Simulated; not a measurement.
# RbBaPS4: ¹³⁵Ba nuclear quadrupole resonance

Cell: a Materials Project structure (computed, not necessarily an observed phase), atoms as given.

Space group Pnma (No. 62); a = 11.7277, b = 6.8325, c = 10.2143 Å.

| site | Wyckoff | site symmetry | x | y | z |
| --- | --- | --- | --- | --- | --- |
| Rb | 4c | .m. | 0.9157 | 0.2500 | 0.8458 |
| Ba | 4c | .m. | 0.8510 | 0.2500 | 0.3944 |
| P | 4c | .m. | 0.6841 | 0.2500 | 0.1074 |
| S13 | 8d | 1 | 0.7841 | 0.4945 | 0.1154 |
| S21 | 4c | .m. | 0.5815 | 0.2500 | 0.2714 |
| S25 | 4c | .m. | 0.5902 | 0.2500 | 0.9363 |

One atom of each set is listed.

Level of theory: DFT, PBE, plane waves and PAW, scalar-relativistic, 420 eV cutoff, Γ-centred 3×4×3 k-points, Fermi–Dirac smearing 0.02 eV.

¹³⁵Ba: I = 3/2, Q = 153.0 mb (year-2017 value). Static lattice, zero field.

Problem. Predict the zero-field ¹³⁵Ba lines of each site.

Solution. For I = 3/2 there is one line, ν = (|C_Q|/2)(1 + η²/3)^½.

```
site  atoms  V_zz (10²¹ V/m²)  C_Q (MHz)     η  line frequencies (MHz)
  Ba      4             -5.07      -18.8  0.48                    9.73
```

Problem. And for 137Ba (I = 3/2, Q = 236.0 mb) on Ba?

Solution. C_Q scales with Q to -28.9 MHz, with lines at 15.0 MHz.

Without spin–orbit coupling (the program notes it for Ba) the gradients can shift by some per cent, and by up to a factor of two, as the program warns.

The run took 3 min of wall time (94 s of CPU time) and 1.7 GiB at its peak, on 1 thread of Intel Xeon Platinum 8488C (Sapphire Rapids) (x86_64; 16 cores open to the job, memory cap 2.5 GiB, no GPU), a shared host with a load of 0.3 a core.
